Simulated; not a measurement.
Superlattices of relaxed bulk Au (Fm-3m, 17.97 Å³/atom, gap on the mesh 0.00 eV) and Pt in the same structure; m/n counts planes of the exchanged element, first for Au. Cell and atoms are relaxed, and the formation energy counts from both relaxed end members.

These are results of DFT PBE, scalar-relativistic, plane waves, PAW, not measurements.

Settings: cutoff 420 eV, Γ-centred mesh 12×12×4 on the computed 6-atom cell, Gaussian smearing of 0.10 eV; no spin polarisation.

Start (3/3 along [111]):

```
Au Pt
1.0
     2.87373    0.00000    0.00000
    -1.43686    2.48872    0.00000
     0.00000    0.00000   14.07834
Au Pt
3 3
Direct
  0.00000 0.00000 0.00000
  0.33333 0.66667 0.16667
  0.66667 0.33333 0.33333
  0.00000 0.00000 0.50000
  0.33333 0.66667 0.66667
  0.66667 0.33333 0.83333
```

Q: Give the relaxed structure and its energy.

A: The free energy falls by 19 meV/atom.

| Item | Value |
| --- | --- |
| formation energy (meV/atom) | 23.2 |
| volume (Å³/atom) | 16.75 |
| gap on the mesh (eV) | 0 |

Relaxed structure:
```
Au Pt
1.0
     2.84577    0.00000    0.00000
    -1.42289    2.46451    0.00000
     0.00000    0.00000   14.32580
Au Pt
3 3
Direct
  0.00000 0.00000 0.99216
  0.33333 0.66667 0.16667
  0.66667 0.33333 0.34117
  0.00000 0.00000 0.50779
  0.33333 0.66667 0.66667
  0.66667 0.33333 0.82554
```

Spin-orbit coupling is left out, which matters for the bands of heavy elements.

Small energy differences in metals hang on the k mesh (about 10 mJ/m² or 1 to 2 meV/atom on the mesh of the relaxation).

It took 47 s on 2 threads of Intel(R) Xeon(R) 6975P-C (Granite Rapids), on a shared host, peak memory 0.7 GiB.